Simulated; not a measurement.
GaAs: Cd on a Ga site

Method: DFT LDA, scalar-relativistic, plane waves, PAW. Run with 420 eV cutoff, 2×2×2 k-mesh, Gaussian smearing of 0.02 eV, collinear spin in charge 0 alone.

Host crystal, relaxed:

```
Ga As
1.0
     0.00000    2.80169    2.80169
     2.80169    0.00000    2.80169
     2.80169    2.80169    0.00000
Ga As
1 1
Direct
  0.00000 0.00000 0.00000
  0.75000 0.75000 0.75000
```

Supercell of 54 atoms, rows in host cell vectors: 0 0 -3; 0 3 -3; 3 0 -3. Atoms relax at the host's cell from a start displaced at random by 0.06 Å near the defect, so other minima may exist. The cell is small, so energies carry finite-size errors of tenths of an eV. The host's Kohn–Sham gap is 0.49 eV. Charged cells are corrected for image charges with the computed static dielectric tensor (mean 15.8) and aligned with the host's potential at far atoms (alignment terms reach 0.11 eV; the program doubts the alignment in some charges, where it is up to 0.11 eV). No band-filling term is added, and the Fermi level counts from the host's valence band top.

Starting moments were lost in some runs.

Defect: Cd on a Ga site set at (0.000, 0.000, 0.000) of the host cell. Before relaxation its nearest neighbours are 4 As at 2.43 Å.

```json
{"charge": "0", "over the neutral state (eV)": "0.00", "moment (μB)": "0.00", "largest move (Å)": "0.11", "atoms near the site": "1 As at 2.52 Å, 3 As at 2.53 Å"}
{"charge": "-1", "over the neutral state (eV)": "0.18", "moment (μB)": "0.00", "largest move (Å)": "0.09", "atoms near the site": "4 As at 2.52 Å"}
```

Among the charges computed the stable one is 0 at the valence band top, changing to -1 at 0.18 eV. In charge 0 the cell has partly filled bands: a level of the defect may be part filled, the carrier may sit in the host's bands, or levels may cross between the k points, so transitions that involve it are doubtful.

Cost: 3 runs of about 3.5 core-hours in all, on Intel Xeon Processor @ 2.50GHz (Skylake/Cascade Lake) (shared hosts).